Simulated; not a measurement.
# SrAl$_{2}$B$_{2}$O$_{7}$ single point

input.yaml

```yaml
crystal:
  lattice:
    - [2.433831, 4.215512, 0.0]
    - [-2.433831, 4.215512, 0.0]
    - [0.0, -2.810338, 7.919663]
  atoms:
    - { symbol: O, position: [0.5, 0.4999, 0.4999] }
    - { symbol: O, position: [0.3205, 0.9572, 0.7927] }
    - { symbol: O, position: [0.515, 0.3205, 0.7927] }
    - { symbol: O, position: [0.9572, 0.515, 0.7927] }
    - { symbol: O, position: [0.485, 0.0428, 0.2073] }
    - { symbol: O, position: [0.0428, 0.6795, 0.2073] }
    - { symbol: O, position: [0.6795, 0.485, 0.2073] }
    - { symbol: Sr, position: [0.0, 0.0, 0.0] }
    - { symbol: Al, position: [0.5704, 0.5703, 0.7111] }
    - { symbol: Al, position: [0.4296, 0.4297, 0.2889] }
    - { symbol: B, position: [0.7353, 0.7352, 0.2058] }
    - { symbol: B, position: [0.2647, 0.2648, 0.7942] }
  symmetry: { tolerance: 0.0003 }
kpoints:
  mp_grid: { grid: [6, 6, 6], shift: [0, 0, 0] }
  band_path:
    path:
      - [0.0, 0.0, 0.0]
      - [0.0, 0.0, 0.5]
      - [0.31234633, -0.31234633, 0.5]
      - [0.31234638, -0.3753079, 0.18765381]
      - [0.4999999, -4.1e-07, 3.7e-07]
      - [0.0, 0.0, 0.0]
      - [0.34382714, -0.34382714, 0.0]
      - [0.31234636, -0.34382712, 0.34382691]
      - [4.1e-07, -0.4999999, 0.49999963]
      - [0.0, 0.0, 0.0]
    npoints: 6
magnetization:
  spin_polarized: false
scf:
  occupations: { method: fermi_dirac }
  lower_state_search: "off"
  max_iter: 200
hamiltonian:
  pseudopotentials: { kind: paw }
  xc: pbe
basis:
  ecutwfc: 420
  fft_grid_basis: typed
output:
  forces: true
  stress: true
  eigenvalues: true
  bader: true
  populations: true
  elf: true
  write_potential: true
  volumetric_format: npy
  dos:
    e_range: [-12, 8]
    de: 0.05
    projected: { site_lists: { Al: [Al], B: [B], O: [O], Sr: [Sr] } }
checkpoint:
  read: saved_state
```

The run starts from an earlier solution of this cell. 

Output (shortened):

```
SCF iter   1: F=—  Δρ=5.59e-4  dr2=1.71e-4
SCF iter   2: F=—  Δρ=2.79e-4  dr2=3.82e-5
SCF iter   3: F=—  Δρ=9.23e-5  dr2=9.81e-6
SCF iter   4: F=—  Δρ=1.97e-5  dr2=9.77e-7
SCF iter   5: F=-8919.3173 eV  Δρ=6.53e-6  dr2=2.47e-8
Free energy (F): -8919.3173 eV
Harris-Foulkes:  -8919.3173 eV  (|F-HF|=3.82e-7)
Internal energy: -8919.3173 eV  (E = F + TS)
E sigma→0 (E₀):  -8919.3173 eV
Fermi energy:    5.8047 eV
--- Forces (eV/Å), atoms counted from 1 ---
  atom   1  O      0.0000     0.0000     0.0000
  atom   2  O     -1.4144     0.3935     1.2953
  atom   3  O      0.3664    -1.4216     1.2953
  atom   4  O      1.0480     1.0281     1.2953
  atom   5  O      1.0480    -1.0281    -1.2953
  atom   6  O     -1.4144    -0.3935    -1.2953
  atom   7  O      0.3664     1.4216    -1.2953
  atom   8  Sr     0.0000     0.0000     0.0000
  atom   9  Al     0.0000     0.0000    -1.9918
  atom  10  Al     0.0000     0.0000     1.9918
  atom  11  B      0.0000     0.0000     1.1355
  atom  12  B      0.0000     0.0000    -1.1355
--- Stress (GPa, compression-positive) ---
        8.0988       0.0000       0.0000
        0.0000       8.0988       0.0000
        0.0000       0.0000       5.9863
  P = ⅓ Tr σ = 7.3946 GPa (73.946 kbar)
--- Löwdin populations: 12 sites ---
  site symbol       q [e]
     0      O      6.9201
     1      O      6.6985
     2      O      6.6985
     3      O      6.6985
     4      O      6.6985
     5      O      6.6985
     6      O      6.6985
     7     Sr      8.1361
     8     Al      1.6468
     9     Al      1.6468
    10      B      2.4361
    11      B      2.4361
  spilling = 0.0092 (of n_electrons = 64.0000)
--- Bader charges: 12 sites ---
  site symbol  charge [e]  shift [e]
     0      O     -1.6623     0.0022
     1      O     -1.6328     0.0009
     2      O     -1.6328     0.0009
     3      O     -1.6328     0.0009
     4      O     -1.6328     0.0009
     5      O     -1.6328     0.0009
     6      O     -1.6328     0.0009
     7     Sr      1.6488     0.0001
     8     Al      2.5497     0.0032
     9     Al      2.5497     0.0032
    10      B      2.3554     0.0006
    11      B      2.3554     0.0006
```

Origin: a database entry at a rescaled volume. Caveats: atoms or cell far from equilibrium.

Timing: the run behind this (12 atoms in its input) took 2.2 min on one thread (processor not recorded). The program was a development build.
